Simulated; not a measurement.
Sensitivity of the gradients in GaSb with phosphorus replacing Sb to the input

Cell: a supercell of GaSb (zinc blende type, F-43m) built from a COD entry (the entry's cell lengths or inner coordinates differ somewhat from later room-temperature determinations), with all atoms left at the host's positions.

```cif
data_Ga27Sb26P
_symmetry_space_group_name_H-M 'F-43m'
_symmetry_Int_Tables_number 216
_cell_length_a 18.3540
_cell_length_b 18.3540
_cell_length_c 18.3540
_cell_angle_alpha 90.000
_cell_angle_beta 90.000
_cell_angle_gamma 90.000
loop_
_atom_site_label
_atom_site_type_symbol
_atom_site_symmetry_multiplicity
_atom_site_Wyckoff_symbol
_atom_site_fract_x
_atom_site_fract_y
_atom_site_fract_z
Ga1 Ga 16 e 0.4167 0.0833 0.4167
Ga3 Ga 24 g 0.7500 0.0833 0.7500
Ga5 Ga 48 h 0.7500 0.9167 0.5833
Ga14 Ga 4 d 0.7500 0.7500 0.7500
Ga18 Ga 16 e 0.0833 0.5833 0.9167
P P 4 a 0.5000 0.0000 0.5000
Sb29 Sb 48 h 0.6667 0.0000 0.6667
Sb32 Sb 16 e 0.8333 0.8333 0.6667
Sb36 Sb 16 e 0.1667 0.6667 0.8333
Sb42 Sb 24 f 0.0000 0.6667 0.0000
```

One atom of each set is listed; the run and its k-mesh use a cell of 54 atoms with edges of 12.98, 12.98, 12.98 Å.

Reference run. Level of theory: DFT, PBE, plane waves and PAW, scalar-relativistic, 420 eV cutoff, Γ-centred 2×2×2 k-points, Fermi–Dirac smearing 0.01 eV.

Problem. The input is changed as follows: `kpoints.mp_grid.grid`: [2, 2, 2] → [1, 1, 1]. What happens to V_zz (10²¹ V/m²) and η?

Solution. 

| site | V_zz reference | η reference | V_zz changed | η changed |
| --- | --- | --- | --- | --- |
| Ga1 | 3.04 | 0.00 | 2.99 | 0.00 |
| Ga3 | 0.081 | 0.24 | -0.11 | 0.79 |
| Ga5 | 0.034 | 0.72 | -0.16 | 0.90 |
| Ga18 | <0.005 | – | -0.091 | 0.00 |
| P | 0.00 | – | 0.00 | – |
| Sb29 | 0.70 | 0.45 | -1.02 | 0.63 |
| Sb32 | 0.11 | 0.00 | 0.12 | 0.00 |
| Sb36 | 0.059 | 0.00 | 0.51 | 0.00 |
| Sb42 | -0.092 | 0.71 | -0.21 | 0.73 |

The largest change of V_zz along a kept axis is on Sb36, from 0.059 to 0.51. In per cent, |V_zz| changes by -2 on Ga (all sites that start above 2). On Sb29, Ga3, Ga5 the largest principal value lies along another axis in the second run, so the two V_zz can't be compared directly. Other sites without a gradient aren't listed. SCF iterations: 8 and 18. In the changed run the k-mesh is coarser than the standard one, so its values aren't converged ones.

On the reference run: The run isn't spin-polarised, and a state with spin may lie lower. The defect repeats with the cell of 54 atoms, so it feels its images: sites between two images don't show the values beside a lone defect, and zeros or small values of η there can come from the images' arrangement. The defect cell has no gap above 0.1 eV on its mesh, so the values can hang on the smearing and the k-mesh. Without spin–orbit coupling (the program notes it for Sb) the gradients can shift by some per cent, and by up to a factor of two as the program warns. The neighbours have not yet relaxed around the defect (largest force 1.2 eV/Å), and relaxing can change the values around it severalfold.

Timing: of two timed runs behind this (inputs of 54 atoms), the shorter needed 41 s of wall time and the longer 83 s, on 4 threads of Arm Neoverse V2. Launch command: `dft run input.yaml --threads 4 --pin off --max-ram 8192MiB --backend cpu --events-out ev --progress --plain --runs-dir out`. The machines were shared with other jobs. The program was a development build.
